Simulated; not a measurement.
## How much do the gradients of BAs with nitrogen replacing As depend on the method?

Cell: a supercell of BAs (zinc blende type, F-43m) built from a COD entry, with the ions relaxed around the defect (PBE).

```cif
data_B27As26N
_symmetry_space_group_name_H-M 'F-43m'
_symmetry_Int_Tables_number 216
_cell_length_a 14.3310
_cell_length_b 14.3310
_cell_length_c 14.3310
_cell_angle_alpha 90.000
_cell_angle_beta 90.000
_cell_angle_gamma 90.000
loop_
_atom_site_label
_atom_site_type_symbol
_atom_site_symmetry_multiplicity
_atom_site_Wyckoff_symbol
_atom_site_fract_x
_atom_site_fract_y
_atom_site_fract_z
B1 B 16 e 0.4299 0.0701 0.4299
B3 B 24 g 0.7500 0.0839 0.7500
B5 B 48 h 0.7501 0.9163 0.5837
B14 B 4 d 0.7500 0.7500 0.7500
B18 B 16 e 0.0833 0.5833 0.9167
N N 4 a 0.5000 0.0000 0.5000
As29 As 48 h 0.6638 0.9988 0.6638
As32 As 16 e 0.8332 0.8332 0.6668
As36 As 16 e 0.1667 0.6667 0.8333
As42 As 24 f 0.0000 0.6669 0.0000
```

One atom of each set is listed; the run and its k-mesh use a cell of 54 atoms with edges of 10.13, 10.13, 10.13 Å.

First run. The numbers come from a DFT calculation (PBE, plane waves and PAW, scalar-relativistic, 420 eV cutoff, Γ-centred 2×2×2 k-points, Fermi–Dirac smearing 0.01 eV).

```
site  V_zz (10²¹ V/m²)     η
  B1              0.45  0.00
  B3              0.35  0.73
  B5             0.058  0.05
 B18             0.018  0.00
   N              0.00     –
As29              3.68  0.63
As32             0.044  0.00
As36              0.17  0.00
As42            -0.066  0.58
```

Second run. The same atoms and settings, except that the functional is r2SCAN and the cutoff is 500 eV.

**Question.** Given the first result, estimate the second.

**Answer.** 

```
site   V_zz     η  change of V_zz
  B1   0.43  0.00           -0.02
  B3   0.35  0.77            0.00
  B5  0.058  0.01            0.00
 B18  0.020  0.00            0.00
   N   0.00     –            0.00
As29   3.70  0.61           +0.02
As32  0.041  0.00            0.00
As36   0.11  0.00           -0.06
As42  0.070  0.91               –
```

The largest change of V_zz along a kept axis is on As36, from 0.17 to 0.11. In per cent, |V_zz| changes by +1 on As (all sites that start above 0.5). On As42 the largest principal value lies along another axis in the second run, so the two V_zz can't be compared directly. Other sites without a gradient aren't listed.

The defect repeats with the cell of 54 atoms, so it feels its images: sites between two images don't show the values beside a lone defect, and zeros or small values of η there can come from the images' arrangement. The relaxation keeps the site symmetry -43m of the start, so the impurity can't leave its site; a start off the site could end lower.
For the first run: With a gap of 0.9 eV on this mesh, small gradients can still move by 0.1 × 10²¹ V/m² or more as the k-mesh gets denser.

Of two timed runs behind this (inputs of 54 atoms), the shorter needed 2.9 min of wall time and the longer 5.2 min, on one thread of Arm Neoverse V1. Launch command: `dft run input.yaml --threads 1 --pin off --max-ram 3072MiB --backend cpu --events-out ev --progress --plain --runs-dir out`. The hosts were shared with other jobs. The program was a development build.
